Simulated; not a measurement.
Working through a calculation of the elastic constants of CSO, space group R3m

With the program, Python API.

`cso.cif`
```cif
data_CSO
_cell_length_a 4.308339
_cell_length_b 4.308339
_cell_length_c 4.308339
_cell_angle_alpha 99.73596
_cell_angle_beta 99.73596
_cell_angle_gamma 99.73596
_symmetry_space_group_name_H-M 'P 1'
_symmetry_Int_Tables_number 1
loop_
_symmetry_equiv_pos_as_xyz
'x, y, z'
loop_
_atom_site_label
_atom_site_type_symbol
_atom_site_fract_x
_atom_site_fract_y
_atom_site_fract_z
C1 C    0.797703    0.797703    0.797703
S2 S    0.541004    0.541004    0.541004
O3 O    0.991493    0.991493    0.991493
```

Typed at the interpreter:
```pycon
>>> import dft as az
>>> from ase.io import read
>>> import numpy as np
>>> atoms = read("cso.cif")
>>> cell = az.Crystal.from_ase(atoms)
>>> cell.resolved().sites[-1]
Site(symbol='O', position=(0.991493, 0.991493, 0.9914930000000001), moment=None, axis=None, held=None, saved=None)
>>> calc = cell.calculation()
>>> calc = calc.occupations("fixed")
>>> calc = calc.functional(az.Functional.R2SCAN)
>>> calc = calc.kpoints(6, 6, 6)
>>> out = calc.elastic(az.ElasticMode.CLAMPED_ION).run(threads=1, pin="off")
DeckWarning: basis.ecutwfc = 500 eV, auto-derived from the records' recommended cutoffs: set by C (their level for a meta-GGA)
>>> elastic = out.elastic
>>> print("C_ij (GPa), Voigt order xx yy zz yz xz xy")
C_ij (GPa), Voigt order xx yy zz yz xz xy
>>> for row in elastic.c_gpa:
...     print(" ".join(f"{value:8.1f}" for value in row))
...
    29.7     37.1     56.3     46.1     40.3     32.8
    36.7     56.3     79.1     66.7     54.9     46.0
    55.2     78.4    125.1    100.4     84.7     67.5
    44.5     65.1     98.8     83.6     68.4     55.9
    38.9     53.5     83.3     68.4     60.1     47.4
    31.6     44.9     66.4     55.9     47.4     40.4
>>> print("smallest eigenvalue of C:", round(elastic.stability.min_eigenvalue_gpa, 1), "GPa; stable:", elastic.stability.stable)
smallest eigenvalue of C: 1.2 GPa; stable: True
>>> # averaged moduli need a positive definite tensor
>>> if elastic.stability.min_eigenvalue_gpa > 0:
...     m = elastic.moduli
...     print(f"K = {m.k_hill_gpa:.1f}, G = {m.g_hill_gpa:.1f}, E = {m.youngs_gpa:.1f} GPa, Poisson ratio {m.poisson:.3f}, K/G = {m.k_hill_gpa / m.g_hill_gpa:.2f}")
...
K = 31.6, G = 20.7, E = 50.9 GPa, Poisson ratio 0.231, K/G = 1.53
```

A positive definite tensor excludes instabilities under uniform strain alone; phonons elsewhere in the zone can still be imaginary. The cell stands under -1.7 GPa at these settings. The cell stands under an uneven stress, so these stress-strain coefficients aren't symmetric, and eigenvalues smaller than that stress decide nothing. These are clamped-ion constants: where atoms have free coordinates under strain, the relaxed-ion ones can be far smaller or negative, so this tensor doesn't settle whether the crystal is stable. The structure comes from a database of computed cells and needn't be a stable or known phase. Warnings are shown shortened and without file and line. The constants belong to the cell that was strained; where it wasn't relaxed first it may be under stress. The whole script took 2.2 min on 1 thread of Arm Neoverse V2, with other jobs on the host, peak memory 0.69 GiB.

(A comment or docstring line of the script was reworded after the run, the code is as it ran; lines on the test bed's own set-up are left out of the output.)
